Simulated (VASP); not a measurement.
Crystal: YNi2P2.

```xyz
5
Lattice="-1.9295 1.9295 4.6660 1.9295 -1.9295 4.6660 1.9295 1.9295 -4.6660" Properties=species:S:1:pos:R:3 pbc="T T T"
Y     0.0000    0.0000    0.0000
Ni    1.9295    0.0000    2.3330
Ni    0.0000    1.9295    2.3330
P     0.0000    0.0000    5.8325
P     0.0000    0.0000    3.4995
```

```yaml
Program: VASP 6.6.1
Task: relaxation of cell and atoms
Functional: PBE
Potentials_or_basis: VASP PAW PBE potentials, release 64 (Y_sv, Ni, P)
Cutoff: 600 eV
k_mesh: 7 × 7 × 7
Occupations: fermi-dirac, width 0.05 eV
Spin: collinear spin, ferromagnetic start
Starting_moments: "[0.0, 1.0, 1.0, 0.0, 0.0] μB"
```

At the start: pressure 3.3 GPa; volume 13.90 Å³/atom.

**Question.** Where does the relaxation end?

**Answer.** Over 7 steps the energy falls by 3.6 meV/atom and the volume is 14.16 Å³/atom (+1.9 %); space group I4/mmm (No. 139, to 0.05 Å); moment 0.00 μB per cell.

Step by step:
```csv
step,energy change (eV),largest force (eV/Å),pressure (GPa),volume (Å³)
1,0.0000,0.3479,3.31,69.49
2,-0.0005,0.1304,-3.34,72.41
3,-0.0172,0.0982,-0.19,70.93
4,-0.0180,0.0312,-0.09,70.84
5,-0.0181,0.0215,0.01,70.76
6,-0.0181,0.0094,0.07,70.78
7,-0.0181,0.0011,0.04,70.79
```

Final structure:
```
Y Ni P
1.0
    -1.94079    1.94079    4.69830
     1.94079   -1.94079    4.69830
     1.94079    1.94079   -4.69830
Y Ni P
1 2 2
Direct
  0.00000 0.00000 0.00000
  0.25000 0.75000 0.50000
  0.75000 0.25000 0.50000
  0.62337 0.62337 0.00000
  0.37663 0.37663 0.00000
```

Time and hardware: the PBE cell relaxation behind this (5 atoms in its input) needed 21 min on one MPI rank of Intel Xeon Platinum 8488C (Sapphire Rapids). The command was `mpirun -np 1 vasp_std > vasp.out`. The host was shared with other jobs, which can slow a run.
